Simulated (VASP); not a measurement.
# WS2 in VASP: further runs

One slab, WS2, is run at these levels: PBE, PBE+D3(BJ); tasks: phonons, band structure.

All numbers are computed with VASP 6.6.1; they aren't measurements. Logs are shortened: lines on timing, memory, paths and dates and some standing lists are left out, and cuts for length are marked.

## 1. The slab as given

The cell holds a slab with vacuum, 3 atoms: a = 3.187 Å, b = 3.187 Å, c = 21.125 Å, α = 90.00°, β = 90.00°, γ = 120.00°.

## 2. Phonons, PBE

POSCAR

```
WS2
1.0
    3.1872567777      0.0000000000      0.0000000000
   -1.5936283888      2.7602453338      0.0000000000
    0.0000000000      0.0000000000     21.1250000000
  S               W
     2     1
Direct
     0.3333333300000021    0.6666666699999979    0.4256141043553754
     0.3333333300000021    0.6666666699999979    0.5743858956446246
     0.6666666699999979    0.3333333300000021    0.5000000000000000
```

INCAR.step1

```
ALGO = Fast
EDIFF = 1E-8
EDIFFG = -0.002
ENCUT = 600
GGA = PE
IBRION = 2
ISIF = 2
ISMEAR = 0
LASPH = True
LATTICE_CONSTRAINTS = .TRUE. .TRUE. .FALSE.
LCHARG = False
LREAL = False
LWAVE = False
NELM = 80
NSW = 40
PREC = Accurate
SIGMA = 0.03
```

INCAR.step2

```
ALGO = Fast
EDIFF = 1E-8
ENCUT = 600
GGA = PE
IBRION = 6
ISIF = 2
ISMEAR = 0
LASPH = True
LATTICE_CONSTRAINTS = .TRUE. .TRUE. .FALSE.
LCHARG = False
LREAL = False
LWAVE = False
NELM = 80
NFREE = 2
NSW = 1
POTIM = 0.015
PREC = Accurate
SIGMA = 0.03
```

KPOINTS

```
k-points
0
Gamma
  12 12 1
```

Potentials or basis: VASP PAW PBE potentials, release 64 (S, W_sv).

Run with:

```console
> cat potpaw_PBE.64/S/POTCAR potpaw_PBE.64/W_sv/POTCAR > POTCAR
> cp INCAR.step1 INCAR
> mpirun -np 1 vasp_std > vasp.out
> cp CONTCAR POSCAR
> cp INCAR.step2 INCAR
> mpirun -np 1 vasp_std > vasp.out
```

OUTCAR:

```text
EDIFF = 1E-8
   ENCUT = 600
   GGA = PE
   IBRION = 6
   ISIF = 2
   ISMEAR = 0
   LASPH = True
   LREAL = False
   NELM = 80
   NFREE = 2
   NSW = 1
   POTIM = 0.015
   PREC = Accurate

 ion  position               nearest neighbor table
   1  0.333  0.667  0.426-   3 2.42   3 2.42   3 2.42
   2  0.333  0.667  0.574-   3 2.42   3 2.42   3 2.42
   3  0.667  0.333  0.500-   1 2.42   2 2.42   1 2.42   2 2.42   1 2.42   2 2.42

  LATTYP: Found a hexagonal cell.
 ALAT       =     3.1872567777
 C/A-ratio  =     6.6279567269

  Lattice vectors:

 A1 = (   3.1872567777,   0.0000000000,   0.0000000000)
 A2 = (  -1.5936283888,   2.7602453338,   0.0000000000)
 A3 = (   0.0000000000,   0.0000000000,  21.1250000000)

Analysis of symmetry for initial positions (statically):
=====================================================================
 Subroutine PRICEL returns:
 Original cell was already a primitive cell.

 Routine SETGRP: Setting up the symmetry group for a
 hexagonal supercell.

 Subroutine GETGRP returns: Found 12 space group operations
 (whereof 12 operations were pure point group operations)
 out of a pool of 24 trial point group operations.

The static configuration has the point symmetry D_3h.

Analysis of symmetry for dynamics (positions and initial velocities):
=====================================================================
 Subroutine PRICEL returns:
 Original cell was already a primitive cell.

 Routine SETGRP: Setting up the symmetry group for a
 hexagonal supercell.

 Subroutine GETGRP returns: Found 12 space group operations
 (whereof 12 operations were pure point group operations)
 out of a pool of 24 trial point group operations.

The dynamic configuration has the point symmetry D_3h.

 Subroutine INISYM returns: Found 12 space group operations
 (whereof 12 operations are pure point group operations),
 and found     1 'primitive' translations

----------------------------------------------------------------------------------------

                                     Primitive cell

  volume of cell :     185.8495

  direct lattice vectors                    reciprocal lattice vectors
     3.187256778  0.000000000  0.000000000     0.313749431  0.181143319  0.000000000
    -1.593628389  2.760245334  0.000000000     0.000000000  0.362286637  0.000000000
     0.000000000  0.000000000 21.125000000     0.000000000  0.000000000  0.047337278

  length of vectors
     3.187256778  3.187256774 21.125000000     0.362286637  0.362286637  0.047337278

  position of ions in fractional coordinates (direct lattice)
     0.333333330  0.666666670  0.425614104
     0.333333330  0.666666670  0.574385896
     0.666666670  0.333333330  0.500000000

  ion indices of the primitive-cell ions
   primitive index   ion index
                 1           1
                 2           2
                 3           3

----------------------------------------------------------------------------------------

 KPOINTS: k-points

Automatic generation of k-mesh.
 Grid dimensions read from file:
 generate k-points for:   12   12    1

 Generating k-lattice:

  Cartesian coordinates                     Fractional coordinates (reciprocal lattice)
     0.026145786  0.015095277  0.000000000     0.083333333  0.000000000  0.000000000
     0.000000000  0.030190553  0.000000000     0.000000000  0.083333333  0.000000000
     0.000000000  0.000000000  0.047337278     0.000000000  0.000000000  1.000000000

  Length of vectors
     0.030190553  0.030190553  0.047337278

  Shift w.r.t. Gamma in fractional coordinates (k-lattice)
     0.000000000  0.000000000  0.000000000

 Subroutine IBZKPT returns following result:
 ===========================================

 Found     19 irreducible k-points:

 Following reciprocal coordinates:
            Coordinates               Weight
  0.000000  0.000000  0.000000      1.000000
  0.083333 -0.000000  0.000000      6.000000
  0.166667 -0.000000  0.000000      6.000000
  0.250000 -0.000000  0.000000      6.000000
  0.333333 -0.000000  0.000000      6.000000
  0.416667 -0.000000  0.000000      6.000000
[... 11 lines left out ...]
  0.333333  0.250000  0.000000     12.000000
  0.333333  0.333333  0.000000      2.000000
   k-points           NKPTS =     19   k-points in BZ     NKDIM =     19   number of bands    NBANDS=     17
   number of dos      NEDOS =    301   number of ions     NIONS =      3
   total plane-waves  NPLWV = 141120
   dimension x,y,z NGX =    28 NGY =   28 NGZ =  180
   dimension x,y,z NGXF=    56 NGYF=   56 NGZF=  360
   ions per type =               2   1
   NGX,Y,Z   is equivalent  to a cutoff of  14.60, 14.60, 14.17 a.u.
   NGXF,Y,Z  is equivalent  to a cutoff of  29.21, 29.21, 28.33 a.u.
 SYSTEM =  unknown system
   PREC   = accura    normal or accurate (medium, high low for compatibility)
   ISTART =      0    job   : 0-new  1-cont  2-samecut
   ICHARG =      2    charge: 1-file 2-atom 10-const
   ISPIN  =      1    spin polarized calculation?
   LNONCOLLINEAR =      F non collinear calculations
   LSORBIT =      F    spin-orbit coupling
   LASPH  =      T    aspherical Exc in radial PAW
   ENCUT  =  600.0 eV  44.10 Ry    6.64 a.u.   6.37  6.37 42.19*2*pi/ulx,y,z
   NELM   =     80;   NELMIN=  2; NELMDL=  0     # of ELM steps
   EDIFF  = 0.1E-07   stopping-criterion for ELM
   LREAL  =      F    real-space projection
   EDIFFG = 0.1E-06   stopping-criterion for IOM
   NSW    =     73    number of steps for IOM
   IBRION =      6    ionic relax: 0-MD 1-quasi-New 2-CG
   NFREE  =      2    steps in history (QN), initial steepest desc. (CG)
   ISIF   =      2    stress and relaxation
   ISYM   =      2    0-nonsym 1-usesym 2-fastsym
   POTIM  = 0.0150    time-step for ionic-motion
   TEBEG  =    0.0;   TEEND  =   0.0 temperature during run
   PSTRESS=    0.0 pullay stress
   NELECT =      26.0000    total number of electrons
   NUPDOWN=      -1.0000    fix difference up-down
   EMIN   =  10.00;   EMAX   =-10.00  energy-range for DOS
   EFERMI =   0.00;   METHOD = LEGACY
   ISMEAR =     0;   SIGMA  =   0.03  broadening in eV -4-tet -1-fermi 0-gaus
   EFERMI_NEDOS =   21; number of points for ismear=-14 and -15
   IALGO  =     68    algorithm
   IMIX   =      4    mixing-type and parameters
     AMIX     =   0.40;   BMIX     =  1.00
     AMIX_MAG =   1.60;   BMIX_MAG =  1.00
  volume/ion in A,a.u.               =      61.95       418.06
  Fermi-wavevector in a.u.,A,eV,Ry     =   0.849856  1.605995  9.826884  0.722256
  Thomas-Fermi vector in A             =   1.965742
   LORBIT       =      0    0 simple, 1 ext, 2 COOP (PROOUT), +10 PAW based schemes
   GGA     = PE    functional components
   LHFCALC =     F    Hartree Fock is set to
   AEXX    =    0.0000 exact exchange contribution
   IVDW    =     0    specifies the selected vdW correction
   LEPSILON=     F    determine dielectric tensor
   LRPA    =     F    only Hartree local field effects (RPA)
 finite differences with symmetry
 non-spin polarized calculation
 RMM-DIIS sequential band-by-band and
 Gauss-broadening in eV      SIGMA  =   0.03
  energy-cutoff  :      600.00
  volume of cell :      185.85
 maximum number of plane-waves:      6243
 NGX is ok and might be reduce to    28
   NGX = 13   NGY = 13   NGZ = 85

--------------------------------------- Ionic step        1  -------------------------------------------

 number of electron      26.0000000 magnetization

 Free energy of the ion-electron system (eV)
  ---------------------------------------------------
  ext. energy  EPLUGINS =         0.00000000
  ---------------------------------------------------
  free energy    TOTEN  =       -23.67516075 eV

  energy without entropy =      -23.67516075  energy(sigma->0) =      -23.67516075

------------------------ aborting loop because EDIFF is reached ----------------------------------------

  FORCE on cell =-STRESS in cart. coord.  units (eV):
  Direction    XX          YY          ZZ          XY          YZ          ZX
  --------------------------------------------------------------------------------------
  -------------------------------------------------------------------------------------
  Total        0.0055574      0.0055574     -0.0126954      0.0000000     -0.0000000     -0.0000000
  in kB        0.0479095      0.0479095     -0.1094447      0.0000000     -0.0000000     -0.0000000
  external PRESSURE =      -0.0045419 kB  Pullay stress =       0.0000000 kB
[... 281 lines left out ...]
  energy  without entropy=      -23.6715962492  energy(sigma->0) =      -23.67159625

--------------------------------------- Ionic step        9  -------------------------------------------

 number of electron      25.9999999 magnetization

 Free energy of the ion-electron system (eV)
  ---------------------------------------------------
  ext. energy  EPLUGINS =         0.00000000
  ---------------------------------------------------
  free energy    TOTEN  =       -23.67159616 eV

  energy without entropy =      -23.67159616  energy(sigma->0) =      -23.67159616

 E-fermi :  -1.8751     XC(G=0):  -3.6494

 val. band max:       -2.0973614072   @ k =   0.3333   0.3333   0.0000
 cond. band min:      -0.2827826426   @ k =   0.3333   0.3333   0.0000
 fundamental gap:      1.8145787645
 Fermi energy:        -1.8750978719

 k-point     1 :       0.0000    0.0000    0.0000
  band No.  band energies     occupation
      1     -76.1391      2.00000
      2     -40.3675      2.00000
      3     -40.2231      2.00000
      4     -40.2231      2.00000
      5     -16.8146      2.00000
      6     -15.2002      2.00000
[... 9 lines left out ...]
     16       0.9388      0.00000
     17       0.9388      0.00000
[... 388 lines left out ...]
  FREE ENERGIE OF THE ION-ELECTRON SYSTEM (eV)
  ---------------------------------------------------
  free  energy   TOTEN  =       -23.6715961637 eV

  energy  without entropy=      -23.6715961637  energy(sigma->0) =      -23.67159616

 INTERNAL STRAIN TENSORS FROM DISPLACED ATOMS
 ============================================

 INTERNAL STRAIN TENSOR FOR ION    1 for displacements in x,y,z  (eV/Angst):
          X           Y           Z          XY          YZ          ZX
  --------------------------------------------------------------------------------
  x    -0.00000     0.00000    -0.00000    -3.26622     0.00000    15.23122
  y    -3.26622     3.26622     0.00000     0.00000    15.23122     0.00000
  z    10.94889    10.94889    30.65329     0.00000    -0.00000     0.00000

 INTERNAL STRAIN TENSOR FOR ION    3 for displacements in x,y,z  (eV/Angst):
          X           Y           Z          XY          YZ          ZX
  --------------------------------------------------------------------------------
  x     0.00000    -0.00000     0.00000     6.51701     0.00000     0.00000
  y     6.51701    -6.51701     0.00000    -0.00000     0.00000     0.00000
  z     0.00000     0.00000     0.00000    -0.00000    -0.00000     0.00000

 Eigenvectors and eigenvalues of the dynamical matrix
 ----------------------------------------------------

   1 f  =   12.761161 THz    80.180741 2PiTHz  425.666523 cm-1    52.775899 meV
             X         Y         Z           dx          dy          dz
     -0.000000  1.840164  8.991098    -0.000000    0.000000    0.608855
     -0.000000  1.840164 12.133902    -0.000000    0.000000    0.608855
      1.593628  0.920082 10.562500    -0.000000   -0.000000   -0.508520

   2 f  =   12.183012 THz    76.548120 2PiTHz  406.381524 cm-1    50.384865 meV
             X         Y         Z           dx          dy          dz
     -0.000000  1.840164  8.991098    -0.000000   -0.000000   -0.707107
     -0.000000  1.840164 12.133902     0.000000   -0.000000    0.707107
      1.593628  0.920082 10.562500    -0.000000    0.000000   -0.000000
[... 19 lines left out ...]
   6 f  =    8.594092 THz    53.998270 2PiTHz  286.668037 cm-1    35.542291 meV
             X         Y         Z           dx          dy          dz
     -0.000000  1.840164  8.991098    -0.004341    0.707093    0.000000
     -0.000000  1.840164 12.133902     0.004341   -0.707093   -0.000000
      1.593628  0.920082 10.562500     0.000000    0.000000   -0.000000

   7 f/i=    0.000047 THz     0.000298 2PiTHz    0.001580 cm-1     0.000196 meV
             X         Y         Z           dx          dy          dz
     -0.000000  1.840164  8.991098    -0.017661   -0.359157    0.000000
     -0.000000  1.840164 12.133902    -0.017661   -0.359157    0.000000
      1.593628  0.920082 10.562500    -0.042288   -0.860000    0.000000

   8 f/i=    0.000047 THz     0.000298 2PiTHz    0.001581 cm-1     0.000196 meV
             X         Y         Z           dx          dy          dz
     -0.000000  1.840164  8.991098     0.359157   -0.017661    0.000000
     -0.000000  1.840164 12.133902     0.359157   -0.017661    0.000000
      1.593628  0.920082 10.562500     0.860000   -0.042288    0.000000

   9 f/i=    0.000340 THz     0.002138 2PiTHz    0.011352 cm-1     0.001407 meV
             X         Y         Z           dx          dy          dz
     -0.000000  1.840164  8.991098     0.000000    0.000000    0.359578
     -0.000000  1.840164 12.133902     0.000000    0.000000    0.359578
      1.593628  0.920082 10.562500     0.000000    0.000000    0.861050

 ELASTIC MODULI CONTR FROM IONIC RELAXATION (kBar)
 Direction    XX          YY          ZZ          XY          YZ          ZX
 --------------------------------------------------------------------------------
 XX        -123.8427    -88.4313   -297.1486     -0.0000      0.0000      0.0000
 YY         -88.4313   -123.8427   -297.1486     -0.0000     -0.0000      0.0000
 ZZ        -297.1486   -297.1486   -831.9184     -0.0000      0.0000      0.0000
 XY          -0.0000     -0.0000     -0.0000    -17.7057      0.0000      0.0000
 YZ           0.0000      0.0000      0.0000      0.0000   -412.7675     -0.0000
 ZX           0.0000      0.0000      0.0000      0.0000     -0.0000   -412.7672
 --------------------------------------------------------------------------------
```

Wall time 31 min (1 thread of Intel Xeon Platinum 8488C (Sapphire Rapids), shared host); peak memory 0.68 GiB.

Results:

| Property | Result |
| --- | --- |
| Highest phonon frequency at Γ, LO-TO splitting left out | 426 cm⁻¹ |

Phonon frequencies in cm⁻¹ (negative: imaginary):
```csv
q point,frequencies
"(0.000, 0.000, 0.000)",0 0 0 287 287 344 344 406 426
```

The run has no spin-orbit coupling, so splittings on W are missing.

(Part 1 of 2 ends here.)
